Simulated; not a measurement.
# TiCl3: from the listed structure to its properties, part 2 of 3

This session takes TiCl3 and sets out to find the equilibrium cell and see whether it has a gap, which orbitals make up the states near it and how charge is shared.

DFT PBE+D3(BJ), scalar-relativistic, plane waves, PAW. Earlier steps stand in the parts before.

### Step 4. Bands, states and charges

Contents of input.yaml:

```yaml
crystal:
  lattice:
    - [2.9776735276, 1.7191606127, 5.8721200302]
    - [-2.9776735276, 1.7191606127, 5.8721200302]
    - [0.0, -3.4383212254, 5.8721200302]
  atoms:
    - { symbol: Ti, position: [0.3333902357, 0.3333902357, 0.3333902357], spin: 0.83 }
    - { symbol: Ti, position: [0.6666097643, 0.6666097643, 0.6666097643], spin: 0.83 }
    - { symbol: Cl, position: [0.4218209887, 0.7379192129, 0.0794497903] }
    - { symbol: Cl, position: [0.0794497903, 0.4218209887, 0.7379192129] }
    - { symbol: Cl, position: [0.7379192129, 0.0794497903, 0.4218209887] }
    - { symbol: Cl, position: [0.5781790113, 0.2620807871, 0.9205502097] }
    - { symbol: Cl, position: [0.9205502097, 0.5781790113, 0.2620807871] }
    - { symbol: Cl, position: [0.2620807871, 0.9205502097, 0.5781790113] }
basis:
  ecutwfc: 420
kpoints:
  mp_grid: { grid: [6, 6, 6] }
  band_path:
    path:
      - [[0.0, 0.0, 0.0], [-0.5, -0.5, -0.5], [-0.5, -0.22380819, -0.77619181]]
      - [[-0.22380819, 0.22380819, -0.5], [0.0, 0.0, -0.5], [0.0, 0.0, 0.0], [0.0, 0.36190409, -0.36190409]]
      - [[-0.36190409, 0.0, -0.63809591], [-0.5, 0.0, -0.5], [0.0, 0.0, 0.0]]
    npoints: 14
hamiltonian:
  xc: pbe
  dispersion: d3bj
scf:
  occupations: { method: gaussian, width: 0.1 }
  n_extra_bands: 20
output:
  forces: true
  stress: true
  eigenvalues: true
  populations: true
  dos: { projected: true, de: 0.02, nscf_kmesh: { grid: [9, 9, 9] } }
  bader: true
  write_density: true
  write_potential: true
  elf: true
  volumetric_format: npy
magnetization:
  spin_polarized: true
checkpoint:
  read: start.run
  write: ck
  compress: false
  write_wavefunctions: false
  write_every: 100000
```

The run is started by

```bash
dft run input.yaml --threads 2 --pin off --max-ram 5120MiB --backend cpu --events-out ev --progress --plain --runs-dir out
```

What it wrote:

```text
Warning: checkpoint.read: spin seed differs: saved 8b67b657613a…, current f742236e947d…; the loaded state replaces the seed-built initial guess (but the starting_ns of a DFT+U solve that opens without the state's occupation matrices), so the run may converge into the producing seed's basin, or, where the symmetry group that follows from this deck's starting moments and starting_ns does not hold the saved magnetisation, lose that magnetisation at its first build. Where atoms have moved since the state was saved, this difference can also decide whether moments are moved with them. A self-consistent run of this deck without the state starts from its starting moments and, under a DFT+U term, its starting_ns
Warning: RAYON_NUM_THREADS=2 ignored (pool sized by the plan → 2); use --threads N
scf.n_extra_bands = 20 over 33 filled bands (N_el = 66.0): the run solves 53 bands
Engine: dft, x86_64-unknown-linux-gnu
Pseudopotentials: kind: paw
Pseudopotential: Ti, paw, valence charge 12, recommended cutoff 420 eV (normal), Ti.paw
Pseudopotential: Cl, paw, valence charge 7, recommended cutoff 420 eV (normal), Cl.paw
Functional definition: PBE
  parameter kappa = 0.804
  parameter beta = 0.06672455060314922
  exchange = pbe_x(kappa = kappa, mu = beta*pi^2/3)
  correlation = pbe_c(beta = beta)
Crystal: 8 atoms, lattice volume = 180.360 Å³
Basis set: ecut = 420 eV, 3511 PW (Γ), exchange–correlation on 96×96×96 points (8 copies of the dense FFT grid, shifted against one another)
Bands: 53, of which v1, the nominal top of the filled ones, is band 33 counted from 1 (32 counted from 0)
Symmetry: 6 space group operations
Space group: R-3 (ITA 148), of the structure as read, at distance tolerance 5.6e-5 Å
Magnetic group: BNS 148.17 (UNI 1247), of the structure as read, at distance tolerance 5.6e-5 Å
k-points: 40 of 216
Non-local potential: Ti, projectors of the file, l = 0: 3, l = 1: 2, l = 2: 3, l = 3: 1
Non-local potential: Cl, projectors of the file, l = 0: 2, l = 1: 2, l = 2: 2
PAW form: soft (Blöchl's): semilocal exchange-correlation on the pseudo side does not see the compensation charge
PAW one-centre angular grid: Ti, 590 points (default); XC on 64 Gauss nodes
PAW one-centre angular grid: Cl, 110 points (default); XC on 64 Gauss nodes
Initial density: read from a saved state, or passed on in memory by an earlier SCF of this step, an earlier step, the calling program or the single point that the run made first
Stability of the state it starts from, as read at its close in the collinear treatment: not read negative (Ritz values of 1 − χ₀K, real part plus size of imaginary part, from 0.97 to 1.1, by its mixing steps under the symmetry group of the SCF that read it); its run was given moments
Starting moments: Σ|m| = 1.66 μB on 2 of 8 sites; this step starts from the density that it was given
Initial wavefunctions: pseudopotential atomic-orbital guess
Functional: x = pbe(κ = 0.804, μ = 0.2195149727645171), c = pbe(β = 0.06672455060314922)
iter 1 solved again at ethr=2.25e-7 eV; its pass at ethr=3.10e-3 eV (dr2=1.48e-4 eV) is discarded
SCF iter   1: F=—  HF=-11491.055714 eV  |F-HF|=—  |Δ(HF+E_count)|=         —  Δρ=1.15e-6 (↑1.12e-6 ↓1.15e-6)  dr2=8.45e-9  dr2_m=1.21e-11  M=2.000 μB ∫|m|=2.163 μB  β_m=0.30  ethr=2.25e-7  ⟨swp⟩=3.8  Hψ=29872  notcnv=0
eigensolver tolerance schedule: the retry pair's looser diagonalisation over-reported the residual by 17540.61 of it (diagonalisation noise at an unbounded share of the residual, at the tolerance the schedule requests for it); recorded, not acted on — ethr = c·dr2/N_el stays at c = 1.0e-1
preconditioner: auto → Kerker (q_TF=auto, 2.307 Å⁻¹)  [metal: Δε(μ)=0.026 eV  Ē_g=11.834 eV  σ=0.100 eV  W_gap=0.15  n_scr=34 (ndim 8)  ℏωp=19.6 eV  f_vac=0.047  D(μ)=5.70/eV (n_scr^D=46)]
spin=Collinear: Kerker preconditioning applied to the charge; magnetization (m = ρ↑ − ρ↓) channel mixes plain (no charge-response kernel on spin).
SCF iter   2: F=—  HF=-11491.055741 eV  |F-HF|=—  |Δ(HF+E_count)|=   2.73e-5  Δρ=3.73e-7 (↑3.73e-7 ↓3.68e-7)  dr2=1.03e-9  dr2_m=1.23e-12  M=2.000 μB ∫|m|=2.163 μB  β_m=0.26  ethr=1.28e-11  ⟨swp⟩=15.4  Hψ=26831  notcnv=0
SCF iter   3: F=-11491.055741 eV  HF=-11491.055741 eV  |F-HF|=3.22e-10  |Δ(HF+E_count)|=  1.46e-10  Δρ=2.68e-7 (↑2.65e-7 ↓2.68e-7)  dr2=4.61e-10  dr2_m=8.32e-13  M=2.000 μB ∫|m|=2.163 μB  ethr=1.55e-12  ⟨swp⟩=4.0  Hψ=15681  notcnv=0
SCF 1 converged in 3 iterations: F = -11491.055741 eV  dr2 = 4.61e-10
NSCF: frozen V_eff on 101 k-points
NSCF: frozen V_eff on 125 k-points
SCF converged after 3 iterations
Magnetization: 2.0000 μB (34.0000 up, 32.0000 down)
Absolute magnetization: 2.1599 μB (∫|ρ↑−ρ↓|, with the PAW one-centre terms)
Spin contamination: 0.0142 ħ² per cell (⟨S²⟩ above its minimum at these occupations)
Per-site moments (μB) at R_I (Å): [(0.7570241084787169, 0.9944636903111572), (0.757024108478717, 0.9944636903111576), (0.00024204501812931937, 0.9944636903111576), (0.0002420450181292982, 0.9944636903111576), (0.00024204501812949167, 0.9944636903111576), (0.00024204501812935466, 0.9944636903111572), (0.0002420450181294173, 0.9944636903111572), (0.00024204501812951393, 0.9944636903111572)]
Free energy (F): -11491.055741 eV
Harris-Foulkes:  -11491.055741 eV  (|F-HF|=3.22e-10)
Internal energy: -11491.027233 eV  (E = F + TS)
E sigma→0 (E₀):  -11491.041487 eV
Entropy (-TS):   -0.028509 eV (-3.564 meV/atom)
Fermi energy:    5.841791 eV
--- Per-component energies (eV) ---
  E_band       = -606.196241
  E_kinetic    = 1510.132847
  E_local      = -4458.431962  (includes V_loc(G=0)·N_el)
  E_nonlocal   = 186.760212
  E_hartree    = 1725.959691
  E_xc         = -837.804573
  E_vxc        = -976.218653  (∫ρ·V_xc dr)
  E_paw        = -6049.587098  (= ΣΔE_a)
  E_vpaw       = -320.358682  (= ΣTr[D̂ρ^β])
  E_aug_tail   = 0.000797  (compensation charges beyond the density's cutoff)
  E_ewald      = -3566.033300
  E_disp       = -2.023845  (pairwise vdW)
  E_smearing   = -0.028509  (= −TS)
  E_closure    = -0.000000  (closes the sum)
  Σ components = -11491.055741   (vs F -11491.055741, Δ=0.00e0)
--- Forces (eV/Å), atoms counted from 1 ---
  atom   1  Ti     0.00000000     0.00000000     0.00138102
  atom   2  Ti    -0.00000000    -0.00000000    -0.00138102
  atom   3  Cl     0.00055520    -0.00055972    -0.00190973
  atom   4  Cl     0.00020714     0.00076068    -0.00190973
  atom   5  Cl    -0.00076233    -0.00020095    -0.00190973
  atom   6  Cl    -0.00055520     0.00055972     0.00190973
  atom   7  Cl    -0.00020714    -0.00076068     0.00190973
  atom   8  Cl     0.00076233     0.00020095     0.00190973
  max |Σ_I F_I| component: 2.93e-18 eV/Å
--- Stress (GPa, compression-positive) ---
       -0.003239      -0.000000      -0.000000
        0.000000      -0.003239       0.000000
       -0.000000       0.000000      -0.020049
  P = ⅓ Tr σ = -0.0088 GPa (-0.088 kbar)
--- Band table (eV; the first three rows and the last of 80) ---
  k-point 0 ↑: bands = ["-52.6419", "-52.6337", "-28.9484", "-28.9484", "-28.8912", "-28.8912", "-28.8629", "-28.8420", "-10.9037", "-10.0217", "-9.8898", "-9.8898", "-9.8255", "-9.8255", "-0.4213", "0.0256", "0.4104", "0.4104", "0.4248", "0.4248", "0.9369", "1.2822", "1.2822", "1.3306", "1.5937", "1.5937", "1.8726", "2.9064", "2.9064", "3.0824", "3.2502", "3.2502", "5.8521", "5.8521", "5.8745", "6.0439", "6.2456", "6.2456", "7.8943", "7.8943", "8.1198", "8.1198", "10.4386", "11.6194", "13.0537", "13.0537", "13.1777", "13.3046", "13.8116", "13.8116", "14.5162", "14.7404", "15.5479"]
  k-point 1 ↑: bands = ["-52.6414", "-52.6342", "-28.9497", "-28.9456", "-28.8940", "-28.8899", "-28.8616", "-28.8432", "-10.8351", "-10.0115", "-9.9250", "-9.9050", "-9.8699", "-9.8318", "-0.3308", "-0.1525", "0.3021", "0.3471", "0.4210", "0.7400", "1.0154", "1.2116", "1.2636", "1.5232", "1.6183", "1.7949", "2.0006", "2.7416", "2.7709", "2.9252", "3.0931", "3.1757", "5.7542", "5.8239", "5.8978", "6.1817", "6.2351", "6.2698", "7.8152", "7.8391", "8.1175", "8.1697", "10.8519", "12.0536", "12.4386", "12.9659", "13.0067", "13.3765", "13.9220", "14.4172", "14.4626", "14.6044", "15.1522"]
  k-point 2 ↑: bands = ["-52.6401", "-52.6354", "-28.9521", "-28.9389", "-28.9009", "-28.8876", "-28.8583", "-28.8463", "-10.6494", "-10.0839", "-9.9854", "-9.9622", "-9.8931", "-9.8504", "-0.3602", "-0.0433", "0.2312", "0.3573", "0.4754", "0.9855", "1.0589", "1.1995", "1.2754", "1.4544", "1.9815", "2.0746", "2.1633", "2.2055", "2.5012", "2.7888", "3.0025", "3.0585", "5.6009", "5.6686", "5.9819", "6.1995", "6.3119", "6.3899", "7.7130", "7.8579", "8.0923", "8.1951", "11.7593", "11.8197", "12.3971", "13.0185", "13.0416", "13.2060", "14.0100", "14.0656", "14.5191", "14.7529", "14.8283"]
  k-point 39 ↓: bands = ["-51.7980", "-51.7895", "-28.1488", "-28.1488", "-28.0889", "-28.0889", "-27.9398", "-27.9165", "-10.7066", "-10.2336", "-9.8776", "-9.8776", "-9.8280", "-9.8280", "0.0380", "0.5280", "0.5280", "0.5597", "0.6664", "0.6664", "1.0978", "1.3179", "1.3179", "1.3606", "1.6507", "1.6675", "1.6675", "2.1719", "2.7989", "2.7989", "3.1718", "3.1718", "6.7684", "6.7684", "7.0068", "7.0926", "7.1774", "7.1774", "8.2453", "8.2453", "8.3514", "8.3514", "11.9743", "12.2597", "12.7367", "12.9211", "13.7452", "13.7452", "14.3031", "14.5801", "14.5801", "14.8653", "15.3416"]
--- Löwdin populations: 8 sites ---
  site symbol       q [e]    m [muB]
     0     Ti     11.0643     0.9942
     1     Ti     11.0643     0.9942
     2     Cl      7.2623    -0.0053
     3     Cl      7.2623    -0.0053
     4     Cl      7.2623    -0.0053
     5     Cl      7.2623    -0.0053
     6     Cl      7.2623    -0.0053
     7     Cl      7.2623    -0.0053
  spilling = 0.004508 (of n_electrons = 66.000000)
--- Bader charges: 8 sites ---
  site symbol  charge [e]  shift [e]    m [muB]
     0     Ti      1.7894     0.0007     0.8599
     1     Ti      1.7894     0.0007     0.8599
     2     Cl     -0.5965     0.0002     0.0467
     3     Cl     -0.5965     0.0002     0.0467
     4     Cl     -0.5965     0.0002     0.0467
     5     Cl     -0.5965     0.0002     0.0467
     6     Cl     -0.5965     0.0002     0.0467
     7     Cl     -0.5965     0.0002     0.0467
  estimated error of the sums over rays = 3.8e-4 e
```

It took 3.5 min on 2 threads of Intel Xeon at 2.70GHz, shared host; peak memory 1.3 GiB.

start.run is the saved state of the run that this one goes on from.

Per atom:

```csv
atom,moment in the atom's sphere (μB),Löwdin electrons,Bader charge (e),Bader volume (Å³)
Ti1,0.76,11.06,+1.79,9.5
Ti2,0.76,11.06,+1.79,9.5
Cl3,0.00,7.26,-0.60,26.9
Cl4,0.00,7.26,-0.60,26.9
Cl5,0.00,7.26,-0.60,26.9
Cl6,0.00,7.26,-0.60,26.9
Cl7,0.00,7.26,-0.60,26.9
Cl8,0.00,7.26,-0.60,26.9
```

The Löwdin counts miss 0.30 of the 66 electrons, which the atomic orbitals do not span, so they are no charges.

From bands.tsv, the levels nearest the Fermi level at the path's corners, in eV from the Fermi level:

```tsv
point	band 32 up	band 32 dn	band 33 up	band 34 up	band 35 up	band 36 up	band 37 up	band 38 up
Γ	-2.59	-2.59	0.01	0.01	0.03	0.20	0.40	0.40
T	-2.67	-2.67	0.03	0.03	0.20	0.20	0.47	0.47
H2	-2.96	-2.92	-0.25	-0.21	-0.04	0.35	0.60	0.64
H0	-2.96	-2.92	-0.25	-0.21	-0.04	0.35	0.60	0.64
L	-2.78	-2.77	-0.36	-0.24	0.18	0.33	0.51	0.62
Γ	-2.59	-2.59	0.01	0.01	0.03	0.20	0.40	0.40
S0	-2.97	-2.91	-0.28	-0.22	-0.07	0.34	0.59	0.66
S2	-2.97	-2.91	-0.28	-0.22	-0.07	0.34	0.59	0.66
F	-2.80	-2.79	-0.26	-0.20	0.12	0.29	0.53	0.67
Γ	-2.59	-2.59	0.01	0.01	0.03	0.20	0.40	0.40
```

Counts of states by energy window (eV from the Fermi level), total and by projection:

| from | to | total | Ti 3d | Cl 3p |
| --- | --- | --- | --- | --- |
| -6 | -5 | 9.39 | 0.89 | 7.98 |
| -5 | -4 | 11.12 | 1.60 | 9.25 |
| -4 | -3 | 10.49 | 0.51 | 9.82 |
| -3 | -2 | 3.74 | 0.10 | 3.61 |
| -2 | -1 | 0.00 | 0.00 | 0.00 |
| -1 | 0 | 1.97 | 1.67 | 0.26 |
| 0 | 1 | 6.89 | 5.91 | 0.84 |
| 1 | 2 | 4.37 | 3.68 | 0.58 |
| 2 | 3 | 6.77 | 4.78 | 1.56 |
| 3 | 4 | 0.00 | 0.00 | 0.00 |
| 4 | 5 | 0.03 | 0.00 | 0.00 |
| 5 | 6 | 0.84 | 0.00 | 0.04 |

A further 29 or so states lie below the table's range.

The maps below are laid out on this run's own conventional cell (a, b, c = 5.955, 5.955, 17.616 Å).

Density in a lattice plane of the grid's cell (edges 5.96 and 17.62 Å, at 0.000 of the third edge), which holds Ti and Cl.

Ten even steps from '0' (0.01 e/Å³) to '9' (8.55 e/Å³):
```
00110000
00110000
00000000
00000000
00000110
40000100
91000001
00210000
00110000
00000000
00000110
00000120
91000001
40010000
00110000
00000000
00000000
00000110
00000110
00000000
```
Columns run along the first of these edges and rows up along the second, over one cell in 8 and 20 even steps from the bottom left corner. Atoms in the plane (fractional): Ti at (0.00, 0.67), Ti at (0.00, 0.33), Cl at (0.33, 0.59), Cl at (0.34, 0.92), Cl at (0.32, 0.25), Cl at (0.67, 0.41), Cl at (0.66, 0.08), Cl at (0.68, 0.75).

ELF in the same plane.

Values, 12 rows by 6 columns:
```
0.01 0.86 0.29 0.83 0.02 0.02
0.00 0.02 0.28 0.01 0.28 0.03
0.06 0.07 0.02 0.80 0.29 0.83
0.00 0.12 0.38 0.08 0.38 0.12
0.06 0.83 0.29 0.81 0.02 0.07
0.00 0.02 0.28 0.02 0.28 0.02
0.06 0.07 0.02 0.81 0.29 0.83
0.00 0.12 0.38 0.08 0.38 0.12
0.06 0.83 0.29 0.80 0.02 0.07
0.00 0.03 0.28 0.01 0.28 0.02
0.01 0.02 0.02 0.83 0.29 0.86
0.00 0.04 0.38 0.15 0.38 0.04
```
Columns run along the first of these edges and rows up along the second, over one cell in 6 and 12 even steps from the bottom left corner. Atoms in the plane (fractional): Ti at (0.00, 0.67), Ti at (0.00, 0.33), Cl at (0.33, 0.59), Cl at (0.34, 0.92), Cl at (0.32, 0.25), Cl at (0.67, 0.41), Cl at (0.66, 0.08), Cl at (0.68, 0.75).

Both are smooth fields of the valence electrons: close to the nuclei they are not physical.

Spin density (up less down) in a lattice plane of the grid's cell (edges 5.96 and 17.62 Å, at 0.000 of the third edge), which holds Ti and Cl.

Ten even steps from '0' (-0.01 e/Å³) to '9' (0.63 e/Å³):
```
00000000
00000000
00000000
00000000
00000000
61000000
90000002
10000000
00000000
00000000
00000000
10000000
92000000
60000001
00000000
00000000
00000000
00000000
00000000
00000000
```
Columns run along the first of these edges and rows up along the second, over one cell in 8 and 20 even steps from the bottom left corner. Atoms in the plane (fractional): Ti at (0.00, 0.67), Ti at (0.00, 0.33), Cl at (0.33, 0.59), Cl at (0.34, 0.92), Cl at (0.32, 0.25), Cl at (0.67, 0.41), Cl at (0.66, 0.08), Cl at (0.68, 0.75).

The highest ELF values outside the cores: 0.90 beside Cl, off the lines to its neighbours, 0.8 Å from Cl; 0.90 in the shell around Cl, 0.8 Å from Cl.

(Continued in part 3 of 3.)
